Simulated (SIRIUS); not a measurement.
# Al in SIRIUS: the effect of target pressure

Al:

```
Al
1.0
     3.18244    0.00000    0.00000
     0.00000    3.18244    0.00000
     0.00000    0.00000    3.18244
Al
2
Direct
  0.67549 0.56517 0.53582
  0.82451 0.93483 0.96418
```

This isn't the form of Al at room conditions, which is fcc.

The cell isn't the ideal one: pressure = 0; a zone-boundary wave of random shape, sigma 0.4 Å.

Alike in all runs:

- Program: SIRIUS 7.10.0
- Task: relaxation of cell and atoms
- Functional: PBE
- Potentials or basis: PseudoDojo 0.4.1 PBE standard (scalar relativistic)
- Cutoff: 557 eV
- Density cutoff: 2229 eV
- k mesh: 4 × 4 × 4
- Occupations: fermi-dirac, width 0.05 eV
- Spin: no spin polarisation

Each run relaxes the cell or the atoms first.

| target pressure | relaxed volume (Å³/atom) |
| --- | --- |
| 0 GPa | 17.21 |
| 10 GPa | 15.33 |
| 20 GPa | 14.23 |
| 30 GPa | ? |

**Question.** What does the run with target pressure 30 GPa give?

**Answer.** Relaxed volume 13.29 Å³/atom.

Worked out: A straight line through the other rows of the relaxed volume, of slope -0.149 Å³/atom per GPa, extrapolates to 12.61 Å³/atom, against the run's 13.29.

Caveats: all runs use coarse meshes; the volume moved by over 15 % (some runs).

Cost: 4 timed runs behind this (PBE cell relaxation; inputs of 2 atoms) needed 2 to 3.2 min of wall time each, on one thread of Arm Neoverse V1. The hosts were shared with other jobs, which can slow a run.
